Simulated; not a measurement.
# CaPd3O4, one structure, two calculations

Cell: a computed structure from the Materials Project (it need not be an observed phase).

```cif
data_CaPd3O4
_symmetry_space_group_name_H-M 'Pm-3n'
_symmetry_Int_Tables_number 223
_cell_length_a 5.7679
_cell_length_b 5.7679
_cell_length_c 5.7679
_cell_angle_alpha 90.000
_cell_angle_beta 90.000
_cell_angle_gamma 90.000
loop_
_atom_site_label
_atom_site_type_symbol
_atom_site_symmetry_multiplicity
_atom_site_Wyckoff_symbol
_atom_site_fract_x
_atom_site_fract_y
_atom_site_fract_z
Ca Ca 2 a 0.5000 0.5000 0.5000
Pd Pd 6 c 0.0000 0.5000 0.2500
O O 8 e 0.2500 0.2500 0.2500
```

One atom of each set is listed.

First run. Level of theory: DFT, PBE, plane waves and PAW, scalar-relativistic, 420 eV cutoff, Γ-centred 4×4×4 k-points, Fermi–Dirac smearing 0.02 eV.

| site | V_zz (10²¹ V/m²) | η |
| --- | --- | --- |
| Pd | -7.86 | 0.00 |
| O | -12.44 | 0.00 |

Second run. The same atoms and settings, except that the mesh is 6×6×6 and the Fermi–Dirac smearing is 0.05 eV.

(1) What does the second run give?

Answers

(1) 

| site | V_zz | η | change of V_zz |
| --- | --- | --- | --- |
| Pd | -7.61 | 0.00 | +0.25 |
| O | -12.45 | 0.00 | -0.01 |

The largest change of V_zz is on Pd, from -7.86 to -7.61. In per cent, |V_zz| changes by -3 on Pd, 0 on O (all sites that start above 2). Sites without a gradient aren't listed.

Without spin–orbit coupling (the program notes it for Pd) the gradients can shift by some per cent, and by up to a factor of two, as the program warns. With these PAW files V_zz is typically within 2 to 3 % of all-electron values, but misses above 10 % occur on Pd. Semilocal functionals make gaps too small and can close them, so the real compound need not be a metal.

Timing: of two timed runs behind this (inputs of 16 atoms), the shorter took 16 s of wall time and the longer 29 s, on one thread of Intel Xeon Platinum 8259CL (Skylake/Cascade Lake). Launch command: `dft run input.yaml --threads 1 --pin off --max-ram 2560MiB --backend cpu --events-out ev --progress --plain --runs-dir out`. The hosts were shared, and the program was a development build.
